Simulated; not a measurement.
# La on a Ga site in GaN, calculated

Computed with a plane-wave PAW code (scalar-relativistic, PAW set soft_2): PBE, no spin polarisation, 420 eV cutoff, k-mesh 2×2×2 shifted by half a step.

The relaxed host crystal (Kohn–Sham gap 1.71 eV):

```
Ga N
1.0
     3.21836    0.00000    0.00000
    -1.60918    2.78718    0.00000
     0.00000    0.00000    5.24311
Ga N
2 2
Direct
  0.66667 0.33333 0.49913
  0.33333 0.66667 0.99913
  0.66667 0.33333 0.87587
  0.33333 0.66667 0.37587
```

Supercell of 36 atoms, rows of the matrix [[2,1,1],[-1,1,1],[-1,-2,1]] times the cell vectors; La on a Ga site at (0.667, 0.333, 0.499) in fractions of the cell above. Atoms are relaxed at the host's cell.

Distances from the La atom (Å), by shell of the perfect crystal:

| shell | perfect crystal | relaxed, charge 0 |
| --- | --- | --- |
| 4 N | 1.97 | 2.29 (2.28 to 2.31) |
| 12 Ga | 3.22 | 3.28 (3.26 to 3.33) |
| 1 N | 3.27 | 3.28 |

```csv
charge,gap of the cell on the mesh (eV),carriers
0,2.92,none in the bands
```

On this mesh the host's own supercell has a gap of 3.09 eV.

Formation energy of the neutral defect: 0.58 eV, taking atoms from and to the elements' standard states (no corrections for gases), so it belongs to those chemical potentials alone.

Caveats: semilocal functionals make gaps too small, which shifts levels too; small supercell, so energies and levels can be off by tenths of an eV; the atoms kept the symmetry of the start, so a distorted state could lie lower.

Cost: 4 of the runs behind this (inputs of 4 to 36 atoms) needed 1.5 to 35 s of wall time each, on 8 threads of Arm Neoverse V1. For example: PBE single point (36 atoms), 3.7 s; PBE cell relaxation (4 atoms), 5.6 s; PBE relaxation (36 atoms), 35 s. Each time covers all that its run computed. The machines were shared, and the program was a development build.
